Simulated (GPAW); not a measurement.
Wanted: an ASE script for a GPAW 26.7.0 run.

```yaml
Task: single point
Functional: PBE
Potentials_or_basis: GPAW PAW data sets (gpaw-data 1.2.1)
Cutoff: 600 eV
Basis: pw
k_mesh: 7 × 7 × 2
Occupations: fermi-dirac, width 0.05 eV
Spin: no spin polarisation
Maxiter: 150
```

The structure of TaSe2 lies in POSCAR:

```
TaSe2
1.0
    3.4300000000      0.0000000000      0.0000000000
   -1.7150000000      2.9704671350      0.0000000000
    0.0000000000      0.0000000000     12.4558000000
Ta Se
2 4
Direct
    0.0000000000      0.0000000000      0.7500000000
    0.0000000000      0.0000000000      0.2500000000
    0.6666666667      0.3333333333      0.8820000000
    0.3333333333      0.6666666667      0.3820000000
    0.6666666667      0.3333333333      0.6180000000
    0.3333333333      0.6666666667      0.1180000000
```

The cell isn't the ideal one: strain = -0.02.

The input as run:

run.py

```python
from ase.dft.bandgap import bandgap
from ase.io import read, write
from ase.units import GPa
from gpaw import GPAW, PW

atoms = read('POSCAR')

calc = GPAW(mode=PW(600),
            xc='PBE',
            kpts={'size': (7, 7, 2), 'gamma': True},
            occupations={'name': 'fermi-dirac', 'width': 0.05},
            nbands=45,
            convergence={'density': 1e-05, 'energy': 1e-05},
            maxiter=150,
            txt='gpaw.txt')
atoms.calc = calc
energy = atoms.get_potential_energy()
forces = atoms.get_forces()
stress = atoms.get_stress()
calc.write('gs.gpw')
write('result.traj', atoms)
print(f'Energy: {energy:.6f} eV')
print('Forces (eV/A):')
print(forces.round(4))
print('Stress (GPa):', (stress / GPa).round(3))
print('Fermi level:', round(calc.get_fermi_level(), 4), 'eV')
print(f'Gap: {bandgap(calc)[0]:.4f} eV, direct: {bandgap(calc, direct=True)[0]:.4f} eV')
```

Potentials or basis: GPAW PAW data sets (gpaw-data 1.2.1), pw.

Run with:

```console
$ OMP_NUM_THREADS=1 python run.py
```

Results of the run:

| Item | Value |
| --- | --- |
| Pressure | 5.9 GPa |
| Largest force | 0.605 eV/Å |
| Band gap on the k mesh | none (metal or under the smearing width) |

Caveat: the density grid can change from cell to cell, which puts small steps into energies and stress; this functional lacks dispersion, which binds the layers, so the pressure and a relaxed spacing across them are unreliable.

Run time: 61 s on 1 thread of Arm Neoverse V1 (shared host), peak memory 0.24 GiB.
